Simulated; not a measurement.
# CuO (Tenorite) (C2/c): a series of runs

The runs below take CuO (Tenorite) through relaxation of cell and atoms, single point, with RPBE, exchange-only PBE, PBE.

Everything below comes from runs of the program. Logs are shortened: lines on timing, memory, paths and dates and some standing lists are left out, and cuts for length are marked.

## (1) The crystal as given

The structure is monoclinic, space group C2/c (No. 15). The conventional cell has a = 4.684 Å, b = 3.423 Å, c = 5.129 Å, α = 90.00°, β = 99.54°, γ = 90.00°. Cu (site symmetry -1) has 4 O at 1.95 to 1.96 Å as nearest neighbours. O (site symmetry 2) has 4 Cu at 1.95 to 1.96 Å as nearest neighbours.

## (2) Relaxation of cell and atoms, RPBE

The input, input.yaml:

```yaml
crystal:
  lattice:
    - [2.34185, -1.7113, 0.0]
    - [2.34185, 1.7113, 0.0]
    - [-0.8500274268, 0.0, 5.0578693947]
  atoms:
    - { symbol: Cu, position: [0.5, 0.0, 0.5] }
    - { symbol: Cu, position: [0.0, 0.5, 0.0] }
    - { symbol: O, position: [0.4184, 0.5816, 0.75] }
    - { symbol: O, position: [0.5816, 0.4184, 0.25] }
hamiltonian:
  xc: rpbe
  pseudopotentials: { kind: paw }
kpoints:
  mp_grid: { grid: [10, 10, 5] }
scf:
  occupations: { method: fermi_dirac, width: 0.05 }
output:
  forces: true
  stress: true
  write_density: true
  write_potential: true
  elf: true
  volumetric_format: npy
relax:
  f_tol: 0.01
  max_steps: 40
  cell: { stress_tol: 0.05 }
```

Potentials or basis: built-in PAW.

Launch:

```
$ dft run input.yaml --threads 2 --pin off --max-ram 5120MiB --backend cpu --events-out ev --progress --plain --runs-dir out
```

Log:

```text
Warning: RAYON_NUM_THREADS=2 ignored (pool sized by the plan → 2); use --threads N
Engine: dft, aarch64-unknown-linux-gnu
Pseudopotentials: kind: paw
Pseudopotential: Cu, paw, valence charge 19, recommended cutoff 420 eV (normal), Cu.paw
Pseudopotential: O, paw, valence charge 6, recommended cutoff 420 eV (normal), O.paw
Functional definition: RPBE
  parameter kappa = 0.804
  parameter beta = 0.06672455060314922
  exchange = rpbe_x(kappa = kappa, mu = beta*pi^2/3)
  correlation = pbe_c(beta = beta)
Crystal: 4 atoms, lattice volume = 40.540 Å³
Basis set: ecut = 420 eV, 787 PW (Γ), exchange–correlation on 40×40×72 points (8 copies of the dense FFT grid, shifted against one another)
Bands: 30, of which v1, the nominal top of the filled ones, is band 25 counted from 1 (24 counted from 0)
Symmetry: 4 space group operations
Space group: C2/c (ITA 15), of the structure as read, at distance tolerance 3.4e-5 Å
k-points: 141 of 500
Non-local potential: Cu, projectors of the file, l = 0: 3, l = 1: 2, l = 2: 3, l = 3: 1
Non-local potential: O, projectors of the file, l = 0: 2, l = 1: 2, l = 2: 1
PAW form: soft (Blöchl's): semilocal exchange-correlation on the pseudo side does not see the compensation charge
PAW frozen core: Cu, regenerated for the run's functional, and the local potential with it (the file was generated under x = pbe(κ = 0.804, μ = 0.2195149727645171), c = pbe(β = 0.06672455060314922))
PAW frozen core: O, regenerated for the run's functional, and the local potential with it (the file was generated under x = pbe(κ = 0.804, μ = 0.2195149727645171), c = pbe(β = 0.06672455060314922))
PAW one-centre angular grid: Cu, 590 points (default); XC on 64 Gauss nodes
PAW one-centre angular grid: O, 110 points (default); XC on 64 Gauss nodes
Initial density: superposition of atomic densities (neutral atoms: chi_scale 0, normalization atom), corrected by the library's trained network
Initial wavefunctions: pseudopotential atomic-orbital guess
Functional: x = rpbe, c = pbe(β = 0.06672455060314922)
SCF iter   1: F=—  HF=-14396.160741 eV  |F-HF|=—  |Δ(HF+E_count)|=         —  Δρ=9.06e-3  dr2=1.54e-2  ethr=1.77e-3  ⟨swp⟩=5.8  Hψ=14756  notcnv=0
preconditioner: auto → Kerker (q_TF=auto, 2.825 Å⁻¹)  [metal: Δε(μ)=0.009 eV  Ē_g=11.360 eV  σ=0.050 eV  W_gap=0.05  n_scr=20 (ndim 8)  ℏωp=34.0 eV  f_vac=0.000  D(μ)=2.37/eV (n_scr^D=26)]
SCF iter   2: F=—  HF=-14396.157444 eV  |F-HF|=—  |Δ(HF+E_count)|=   3.30e-3  Δρ=2.96e-3  dr2=2.07e-3  ethr=3.09e-5  ⟨swp⟩=2.0  Hψ=8033  notcnv=0
SCF iter   3: F=—  HF=-14396.157140 eV  |F-HF|=—  |Δ(HF+E_count)|=   3.04e-4  Δρ=1.67e-3  dr2=8.68e-4  ethr=4.14e-6  ⟨swp⟩=1.0  Hψ=4230  notcnv=0
SCF iter   4: F=—  HF=-14396.156989 eV  |F-HF|=—  |Δ(HF+E_count)|=   1.52e-4  Δρ=4.14e-4  dr2=7.78e-5  ethr=1.74e-6  ⟨swp⟩=2.1  Hψ=6612  notcnv=0
SCF iter   5: F=—  HF=-14396.157024 eV  |F-HF|=—  |Δ(HF+E_count)|=   3.51e-5  Δρ=1.51e-4  dr2=8.39e-6  ethr=1.56e-7  ⟨swp⟩=2.3  Hψ=6618  notcnv=0
SCF iter   6: F=—  HF=-14396.157028 eV  |F-HF|=—  |Δ(HF+E_count)|=   4.19e-6  Δρ=2.89e-5  dr2=2.59e-7  ethr=1.68e-8  ⟨swp⟩=2.0  Hψ=6539  notcnv=0
SCF iter   7: F=—  HF=-14396.157029 eV  |F-HF|=—  |Δ(HF+E_count)|=   3.92e-7  Δρ=1.82e-5  dr2=1.27e-7  ethr=2.00e-10  ⟨swp⟩=8.0  Hψ=28088  notcnv=0
SCF iter   8: F=-14396.157029 eV  HF=-14396.157029 eV  |F-HF|=9.80e-9  |Δ(HF+E_count)|=   5.73e-8  Δρ=4.92e-6  dr2=9.58e-9  ethr=2.00e-10  ⟨swp⟩=7.0  Hψ=24816  notcnv=0
SCF 1 converged in 8 iterations: F = -14396.157029 eV  dr2 = 9.58e-9
relax step   1: F+E_penalty+E_count = -14396.15702866 eV  Δ(F+E_penalty+E_count) = +0.000e0 eV  max|allowed force component| = 1.913e-1 eV/Å  Δτ_max = 0.0000 Å  P = +11.313 GPa  Ω = 40.540 Å³  (8 SCF iters, dr2 threshold 1.00e-7 eV, accepted)
Crystal: 4 atoms, lattice volume = 42.694 Å³
Basis set: ecut = 420 eV, 829 PW (Γ), exchange–correlation on 40×40×72 points (8 copies of the dense FFT grid, shifted against one another)
Initial density: handed on by an earlier stage of this run
Initial wavefunctions: those handed on with the density
iter 1 solved again at ethr=3.54e-5 eV; its pass at ethr=3.10e-3 eV (dr2=1.77e-2 eV) is discarded
SCF iter   1: F=—  HF=-14396.275967 eV  |F-HF|=—  |Δ(HF+E_count)|=         —  Δρ=8.90e-3  dr2=1.84e-2  ethr=3.54e-5  ⟨swp⟩=2.2  Hψ=23267  notcnv=0
[... 229 lines left out ...]
preconditioner: auto → LDOS  [metal: Δε(μ)=0.018 eV  Ē_g=10.864 eV  σ=0.050 eV  W_gap=0.09  n_scr=16 (ndim 8)  ℏωp=31.8 eV  f_vac=0.069  D(μ)=2.54/eV (n_scr^D=20)  β→1.0]
SCF iter   2: F=—  HF=-14396.463727 eV  |F-HF|=—  |Δ(HF+E_count)|=   1.45e-4  Δρ=2.53e-5  dr2=1.03e-7  ethr=9.26e-9  ⟨swp⟩=2.0  Hψ=6465  notcnv=0
SCF iter   3: F=—  HF=-14396.463727 eV  |F-HF|=—  |Δ(HF+E_count)|=   2.47e-8  Δρ=1.42e-5  dr2=4.26e-8  ethr=1.40e-11  ⟨swp⟩=7.0  Hψ=25438  notcnv=0
SCF iter   4: F=—  HF=-14396.463727 eV  |F-HF|=—  |Δ(HF+E_count)|=   8.23e-9  Δρ=7.17e-6  dr2=1.13e-8  ethr=8.52e-11  ⟨swp⟩=2.0  Hψ=7552  notcnv=0
SCF iter   5: F=-14396.463727 eV  HF=-14396.463727 eV  |F-HF|=3.46e-10  |Δ(HF+E_count)|=   4.75e-9  Δρ=1.28e-6  dr2=3.92e-10  ethr=1.40e-11  ⟨swp⟩=6.0  Hψ=22165  notcnv=0
SCF 21 converged in 5 iterations: F = -14396.463727 eV  dr2 = 3.92e-10
relax step  21: F+E_penalty+E_count = -14396.46372677 eV  Δ(F+E_penalty+E_count) = -2.170e-5 eV  max|allowed force component| = 1.762e-4 eV/Å  Δτ_max = 0.0001 Å  P = -0.000 GPa  Ω = 46.446 Å³  energy of the carried Pulay correction = -6.387e-6 eV  (5 SCF iters, dr2 threshold 7.02e-9 eV, accepted)
iter 1 solved again at ethr=9.56e-8 eV; its pass at ethr=3.10e-3 eV (dr2=4.78e-5 eV) is discarded
SCF iter   1: F=—  HF=-14396.463808 eV  |F-HF|=—  |Δ(HF+E_count)|=         —  Δρ=9.88e-5  dr2=1.03e-7  ethr=9.56e-8  ⟨swp⟩=3.0  Hψ=26226  notcnv=0
SCF iter   2: F=—  HF=-14396.463739 eV  |F-HF|=—  |Δ(HF+E_count)|=   6.88e-5  Δρ=3.87e-6  dr2=5.18e-9  ethr=2.06e-10  ⟨swp⟩=2.0  Hψ=7700  notcnv=0
SCF iter   3: F=—  HF=-14396.463739 eV  |F-HF|=—  |Δ(HF+E_count)|=   1.08e-9  Δρ=4.35e-6  dr2=4.62e-9  ethr=1.04e-11  ⟨swp⟩=2.1  Hψ=6844  notcnv=0
SCF iter   4: F=—  HF=-14396.463739 eV  |F-HF|=—  |Δ(HF+E_count)|=   1.28e-9  Δρ=7.60e-7  dr2=1.65e-10  ethr=9.25e-12  ⟨swp⟩=2.0  Hψ=6532  notcnv=0
SCF iter   5: F=—  HF=-14396.463739 eV  |F-HF|=—  |Δ(HF+E_count)|=  9.09e-12  Δρ=6.68e-7  dr2=1.42e-10  ethr=1.00e-12  ⟨swp⟩=5.5  Hψ=19183  notcnv=0
SCF iter   6: F=—  HF=-14396.463739 eV  |F-HF|=—  |Δ(HF+E_count)|=  1.09e-11  Δρ=4.01e-7  dr2=4.46e-11  ethr=1.00e-12  ⟨swp⟩=1.0  Hψ=4230  notcnv=0
SCF iter   7: F=-14396.463739 eV  HF=-14396.463739 eV  |F-HF|=0.00e0  |Δ(HF+E_count)|=  7.28e-12  Δρ=7.42e-8  dr2=1.56e-12  ethr=1.00e-12  ⟨swp⟩=5.0  Hψ=17305  notcnv=0
SCF 22 converged in 7 iterations: F = -14396.463739 eV  dr2 = 1.56e-12
relax step  22: F+E_penalty+E_count = -14396.46373947 eV  Δ(F+E_penalty+E_count) = -1.271e-5 eV  max|allowed force component| = 1.714e-4 eV/Å  Δτ_max = 0.0000 Å  P = +0.000 GPa  Ω = 46.446 Å³  stress off target by 1.35e-2 GPa  SCF on the basis re-selected at this cell (its energy is not comparable with the rows above)  (7 SCF iters)
basis re-selected at this cell: Δ(F+E_penalty+E_count) = -1.271e-5 eV, ΔP = +0.000 GPa vs the last step (what re-selecting the basis moved, of the pressure what is left beyond the Pulay correction that the steps carried, after the strain that the cell walked since its last selection, with what the two solves' SCF thresholds leave and, on support functions, any second-order correction that the steps lacked; it is no measure of the basis error at this ecutwfc). This SCF's stress stands 1.35e-2 GPa from its target on what of the cell is left free (relax.cell.stress_tol is 5.00e-2 GPa) and its largest allowed force component is 1.71e-4 eV/Å (relax.f_tol is 1.00e-2 eV/Å): within both
SCF converged after 7 iterations
Free energy (F): -14396.463739 eV
Harris-Foulkes:  -14396.463739 eV  (|F-HF|=0.00e0)
Internal energy: -14396.442895 eV  (E = F + TS)
E sigma→0 (E₀):  -14396.453317 eV
Entropy (-TS):   -0.020845 eV (-5.211 meV/atom)
Fermi energy:    10.198019 eV
--- Per-component energies (eV) ---
  E_band       = -952.073687
  E_kinetic    = 939.885022
  E_local      = -10331.860442  (includes V_loc(G=0)·N_el)
  E_nonlocal   = 875.213725
  E_hartree    = 4473.147270
  E_xc         = -323.442001
  E_vxc        = -414.019924  (∫ρ·V_xc dr)
  E_paw        = -3652.446727  (= ΣΔE_a)
  E_vpaw       = -967.592118  (= ΣTr[D̂ρ^β])
  E_aug_tail   = 0.005667  (compensation charges beyond the density's cutoff)
  E_ewald      = -6376.819083
  E_core_change = -0.126325  (= ΣΔE_core)
  E_smearing   = -0.020845  (= −TS)
  E_closure    = -0.000000  (closes the sum)
  Σ components = -14396.463739   (vs F -14396.463739, Δ=0.00e0)
--- Forces (eV/Å), atoms counted from 1 ---
  atom   1  Cu     0.00000000     0.00000000     0.00000000
  atom   2  Cu    -0.00000000     0.00000000     0.00000000
  atom   3  O      0.00000000    -0.00017137     0.00000000
  atom   4  O      0.00000000     0.00017137     0.00000000
  max |Σ_I F_I| component: 1.26e-29 eV/Å
--- Stress (GPa, compression-positive) ---
       -0.013319       0.000000       0.000396
        0.000000       0.013498       0.000000
        0.000396       0.000000       0.000134
  P = ⅓ Tr σ = 0.0001 GPa (0.001 kbar)
--- Band table (eV; the first three rows and the last of 141) ---
  k-point 0: bands = ["-102.5022", "-102.5020", "-59.9184", "-59.9184", "-59.8880", "-59.8835", "-59.5824", "-59.5824", "-9.3397", "-8.1295", "2.5314", "5.0549", "5.0581", "6.7345", "6.8985", "6.8987", "7.1530", "7.4228", "7.9428", "7.9546", "7.9559", "7.9683", "8.0548", "8.4281", "10.8629", "10.8665", "11.5255", "16.2854", "17.3510", "23.2298"]
  k-point 1: bands = ["-102.5022", "-102.5020", "-59.9184", "-59.9184", "-59.8876", "-59.8840", "-59.5824", "-59.5824", "-9.2414", "-8.2671", "2.8993", "5.0653", "5.0679", "6.5756", "6.7394", "6.7397", "6.9357", "7.1540", "7.9765", "7.9787", "8.0465", "8.2257", "8.2271", "8.3389", "10.7080", "10.7112", "12.0470", "15.2879", "18.6727", "23.3695"]
  k-point 2: bands = ["-102.5022", "-102.5021", "-59.9184", "-59.9184", "-59.8865", "-59.8851", "-59.5824", "-59.5824", "-8.9698", "-8.6006", "3.8973", "5.0842", "5.0853", "5.2671", "6.5534", "6.5535", "7.0110", "7.1242", "7.9981", "8.0210", "8.0248", "8.1511", "8.6479", "8.6488", "10.4037", "10.4054", "13.0555", "14.1322", "20.6640", "22.6647"]
  k-point 140: bands = ["-102.5014", "-102.5014", "-59.9272", "-59.9265", "-59.8842", "-59.8842", "-59.5894", "-59.5890", "-8.2042", "-8.0552", "4.4668", "4.4730", "5.0231", "5.0830", "5.0890", "5.2054", "7.3957", "7.6270", "7.9753", "7.9755", "8.3562", "8.3565", "8.8887", "8.8892", "9.3297", "10.1170", "13.7177", "14.9976", "20.1818", "20.1909"]
--- Relaxed structure (17 steps of the walk, 17 accepted, 5 SCFs on fresh bases) ---
  F+E_penalty+E_count = -14396.46373947 eV   max|allowed force component| = 1.714e-4 eV/Å   (the final SCF, on the basis selected at the relaxed cell)
  cell:  # Å, volume = 46.4462 Å³
    - [2.1101287885156466, -2.113245350078179, 0.16583042226581]
    - [2.1101287885156466, 2.113245350078179, 0.16583042226581]
    - [-0.40776254962108527, 2.6195105921757873e-17, 5.175841663968159]
  atoms:
    - { symbol: Cu, position: [0.49999999999999994, -1.3877787807814457e-17, 0.5] }
    - { symbol: Cu, position: [-3.686287386450715e-18, 0.5, 0.0] }
    - { symbol: O, position: [0.4999445185718786, 0.5000554814281214, 0.7500000000000001] }
    - { symbol: O, position: [0.5000554814281214, 0.49994451857187855, 0.25] }
```

Run time: 2 min. Hardware: 2 threads of Arm Neoverse V1, shared host; peak memory 0.45 GiB.

What came out:

```yaml
Free_energy: -14396.4637 eV
Relaxed_volume: 11.61 Å³/atom
Relaxed_cell: a = 2.991 Å, b = 2.991 Å, c = 5.192 Å, α = 90.01°, β = 90.01°, γ = 89.91°
Space_group_after_relaxing_to_0.05_Å: P4_2/mmc (No. 131)
Energy_gained_by_relaxing: 76.7 meV/atom
Ionic_steps: 22
Pressure_after_relaxing: 0.0 GPa
Band_gap_on_the_k_mesh: none (metal or under the smearing width)
```

Step by step:
```csv
step,energy change (eV),largest force (eV/Å),volume (Å³)
1,0.0000,0.1913,40.54
2,-0.1171,0.2131,42.69
3,-0.1719,0.1135,44.84
4,-0.1829,0.0172,44.76
5,-0.1895,0.0184,45.13
6,-0.1910,0.0036,44.97
7,-0.1910,0.0002,44.99
8,-0.2505,0.0017,44.99
9,-0.2765,0.0062,45.75
10,-0.2837,0.0247,46.26
11,-0.2848,0.0004,46.17
12,-0.2847,0.0001,46.20
13,-0.2996,0.0018,46.20
14,-0.3036,0.0046,46.29
15,-0.3039,0.0016,46.46
16,-0.3041,0.0002,46.42
17,-0.3061,0.0003,46.42
18,-0.3064,0.0001,46.44
19,-0.3064,0.0002,46.44
20,-0.3067,0.0002,46.44
21,-0.3067,0.0002,46.45
22,-0.3067,0.0002,46.45
```

Final structure:
```cif
data_structure
_symmetry_space_group_name_H-M 'P 1'
_symmetry_Int_Tables_number 1
_cell_length_a 2.9910
_cell_length_b 2.9910
_cell_length_c 5.1919
_cell_angle_alpha 90.008
_cell_angle_beta 90.008
_cell_angle_gamma 89.908
_cell_volume 46.45
loop_
_atom_site_label
_atom_site_type_symbol
_atom_site_fract_x
_atom_site_fract_y
_atom_site_fract_z
_atom_site_occupancy
Cu1 Cu 0.50000 0.00000 0.50000 1
Cu2 Cu 0.00000 0.50000 0.00000 1
O1 O 0.49994 0.50006 0.75000 1
O2 O 0.50006 0.49994 0.25000 1
```

Caveat: the plane-wave basis is chosen anew once the cell has moved, so the energies of steps on either side of that aren't comparable; the pressure holds a Pulay correction of +0.6 GPa for the finite cutoff; the volume moved by +15 % from the deposited cell, more than functionals usually miss; the run has no spin polarisation; semilocal functionals often make such compounds metallic where correlation or magnetic order opens a gap, which also shifts bond lengths; the PAW data sets come from PBE, with cores solved anew for the run's functional, which leaves a small shift of forces and pressure.

## (3) Relaxation of cell and atoms, exchange-only PBE

input.yaml: that of step 2 with these lines changed.

```diff
@@ -11,3 +11,3 @@
 hamiltonian:
-  xc: rpbe
+  xc: { exchange: pbe, correlation: none }
   pseudopotentials: { kind: paw }
@@ -20,6 +20,2 @@
   stress: true
-  write_density: true
-  write_potential: true
-  elf: true
-  volumetric_format: npy
 relax:
```

Potentials or basis: built-in PAW.

Launch:

```
$ dft run input.yaml --threads 2 --pin off --max-ram 5120MiB --backend cpu --events-out ev --progress --plain --runs-dir out
```

It took 1.8 min on 2 threads of Arm Neoverse V1, shared host; peak memory 0.45 GiB.

The run converged. Its results:

```
Free energy                            : -14292.3071 eV
Relaxed volume                         : 12.77 Å³/atom
Relaxed cell                           : a = 3.098 Å, b = 3.098 Å, c = 5.323 Å, α = 90.01°, β = 90.01°, γ = 89.92°
Space group after relaxing (to 0.05 Å) : P4_2/mmc (No. 131)
Energy gained by relaxing              : 215.0 meV/atom
Ionic steps                            : 21
Pressure after relaxing                : 0.0 GPa
```

Step by step:
| step | energy change (eV) | largest force (eV/Å) | volume (Å³) |
| --- | --- | --- | --- |
| 1 | 0.0000 | 0.0804 | 40.54 |
| 2 | -0.4003 | 0.1842 | 43.97 |
| 3 | -0.5722 | 0.1813 | 47.41 |
| 4 | -0.5989 | 0.0265 | 48.60 |
| 5 | -0.6016 | 0.0075 | 48.48 |
| 6 | -0.6041 | 0.0044 | 48.38 |
| 7 | -0.6040 | 0.0007 | 48.41 |
| 8 | -0.7392 | 0.0019 | 48.41 |
| 9 | -0.7926 | 0.0059 | 49.67 |
| 10 | -0.8140 | 0.0240 | 50.69 |
| 11 | -0.8161 | 0.0005 | 50.58 |
| 12 | -0.8157 | 0.0005 | 50.65 |
| 13 | -0.8470 | 0.0002 | 50.65 |
| 14 | -0.8545 | 0.0004 | 50.95 |
| 15 | -0.8553 | 0.0000 | 51.04 |
| 16 | -0.8554 | 0.0001 | 51.03 |
| 17 | -0.8591 | 0.0002 | 51.03 |
| 18 | -0.8596 | 0.0002 | 51.07 |
| 19 | -0.8599 | 0.0002 | 51.07 |
| 20 | -0.8599 | 0.0004 | 51.08 |
| 21 | -0.8599 | 0.0004 | 51.08 |

Final structure:
```
Cu O
1.0
     2.18520   -2.18911    0.17246
     2.18520    2.18911    0.17246
    -0.42069    0.00000    5.30597
Cu O
2 2
Direct
  0.50000 0.00000 0.50000
  0.00000 0.50000 0.00000
  0.49997 0.50003 0.75000
  0.50003 0.49997 0.25000
```

Caveat: the volume moved by over 15 %; the plane-wave basis is chosen anew once the cell has moved, so the energies of steps on either side of that aren't comparable; the pressure holds a Pulay correction of +0.7 GPa for the finite cutoff; the volume moved by +26 % from the deposited cell, more than functionals usually miss; the run has no spin polarisation; the PAW data sets come from PBE, with cores solved anew for the run's functional, which leaves a small shift of forces and pressure. Zero-point motion and thermal expansion aren't in these numbers.

## (4) Single point, PBE

input.yaml: that of step 3 with these lines changed.

```diff
@@ -11,3 +11,3 @@
 hamiltonian:
-  xc: { exchange: pbe, correlation: none }
+  xc: pbe
   pseudopotentials: { kind: paw }
@@ -17,2 +17,4 @@
   occupations: { method: fermi_dirac, width: 0.05 }
+basis:
+  ecutwfc: "250 eV"
 output:
@@ -20,5 +22,6 @@
   stress: true
-relax:
-  f_tol: 0.01
-  max_steps: 40
-  cell: { stress_tol: 0.05 }
+  eigenvalues: true
+  write_density: true
+  write_potential: true
+  elf: true
+  volumetric_format: npy
```

Launch:

```
$ dft run input.yaml --threads 2 --pin off --max-ram 5120MiB --backend cpu --events-out ev --progress --plain --runs-dir out
```

Wall time 3.3 s (2 threads of Arm Neoverse V1, shared host); peak memory 0.35 GiB.

The run converged. Its results:

```
Free energy            : -14374.0813 eV
Pressure               : 3.2 GPa
Largest force          : 0.255 eV/Å
Band gap on the k mesh : none (metal or under the smearing width)
```

Forces in eV/Å, atoms in the order of the input:
```
Cu   0.000  0.000  0.000
Cu   0.000  0.000  0.000
O    0.000 -0.255  0.000
O    0.000  0.255  0.000
```

Stress tensor (GPa, compression positive):
```
3.02 0.00 0.62
0.00 6.54 0.00
0.62 0.00 0.02
```

Levels at points of the mesh, in eV from the Fermi level:
```csv
k point,band 22,band 23,band 24,band 25,band 26,band 27,band 28,band 29
"(0.00, 0.00, 0.00)",-2.44,-2.37,-1.78,0.21,0.94,1.78,6.27,8.49
"(0.00, -0.50, 0.00)",-1.71,-1.55,-1.53,-0.07,0.26,5.23,6.58,7.29
"(-0.50, -0.50, 0.00)",-2.25,-1.80,-1.29,-0.63,1.04,3.69,7.48,8.94
```

Caveat: the pressure holds a Pulay correction of +184.5 GPa for the finite cutoff; the run has no spin polarisation; semilocal functionals often make such compounds metallic where correlation or magnetic order opens a gap, which also shifts bond lengths; the cutoff lies under the one recommended for these potentials. With open d or f shells a metallic result of PBE can be an artefact of self-interaction; +U or a hybrid may open a gap.

## (5) The runs side by side

| task | level | cell | cutoff (eV) | gap on the mesh (eV) | pressure (GPa) | relaxed volume (Å³/atom) |
| --- | --- | --- | --- | --- | --- | --- |
| relaxation of cell and atoms | RPBE | relaxed | 420 | none | 0.0 | 11.61 |
| relaxation of cell and atoms | exchange-only PBE | relaxed | 420 | - | 0.0 | 12.77 |
| single point | PBE | as given | 250 | none | 3.2 | - |

Alike in all rows: potentials or basis built-in PAW; no spin polarisation; k mesh 10 × 10 × 5; smearing fermi-dirac 0.05 eV.

Caveats: the run has no spin polarisation; the plane-wave basis is chosen anew once the cell has moved, so the energies of steps on either side of that aren't comparable (some runs); semilocal functionals often make such compounds metallic where correlation or magnetic order opens a gap, which also shifts bond lengths (some runs); the PAW data sets come from PBE, with cores solved anew for the run's functional, which leaves a small shift of forces and pressure (some runs); the volume moved by +15 % from the deposited cell, more than functionals usually miss (some runs); the volume moved by over 15 % (some runs); the volume moved by +26 % from the deposited cell, more than functionals usually miss (some runs).

Total energies depend on the potentials used, so only differences within one code and one set of settings carry meaning.
